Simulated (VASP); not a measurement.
# Settings for ZrSe₂: self-consistent run

ZrSe₂, P-3m1 (no. 164), 3 atoms in the cell. LAK; PAW potentials Zr_sv, Se (PBE set). VASP 6.6.1.

Wanted: energy within 0.2 meV/atom; levels at the zone centre within 0.003 eV.

What the run is for: comparing ways to start.

Levels at the zone centre: counted from the valence top at that point.

POSCAR:
```
ZrSe2
1.0
    3.7980000000      0.0000000000      0.0000000000
   -1.8990000000      3.2891644836      0.0000000000
    0.0000000000      0.0000000000      6.1920000000
Zr Se
1 2
Direct
    0.0000000000      0.0000000000      0.0000000000
    0.6666666667      0.3333333333      0.7500000000
    0.3333333333      0.6666666667      0.2500000000
```

## How the run starts

| How the run starts | Energy less reference (meV/atom) | Levels at the zone centre, largest deviation (eV) | Time (s) |
|---|---|---|---|
| from scratch: 23 SCF iterations | 0.00 | 0.0000 | 95 |
| PBE orbitals (WAVECAR): 11 + 17 SCF iterations (time of both runs) | 0.00 | 0.0001 | 87 |
| PBE density (CHGCAR): 11 + 25 SCF iterations (time of both runs) | 0.00 | 0.0001 | 116 |
| loose PBE orbitals: 10 + 17 SCF iterations (time of both runs) | 0.00 | 0.0001 | 105 |

Chosen: from scratch: 23 SCF iterations; no other choice that stays within half of the tolerance saves 30 % of the time.

The chosen settings are those of the reference run.

Values of the reference run: Levels at the zone centre: -0.1156, 0, 1.451 eV from the valence top at Gamma.

## The input

INCAR:
```
ALGO = Normal
EDIFF = 1E-6
EFERMI = MIDGAP
ENCUT = 440
GGA_COMPAT = False
ISIF = 2
ISMEAR = 0
LASPH = True
LCHARG = False
LMIXTAU = True
LREAL = False
LWAVE = False
METAGGA = LAK
NELM = 120
PREC = Accurate
SIGMA = 0.03
```

KPOINTS:
```
k-points
0
Gamma
  7 7 4
```

Commands:
```
cat potpaw_PBE.64/Zr_sv/POTCAR potpaw_PBE.64/Se/POTCAR > POTCAR
mpirun -np 1 vasp_std > vasp.out
```

The chosen input took VASP 6.6.1 95 s on 1 core (Intel Xeon 6975P-C (Granite Rapids)), a shared host.
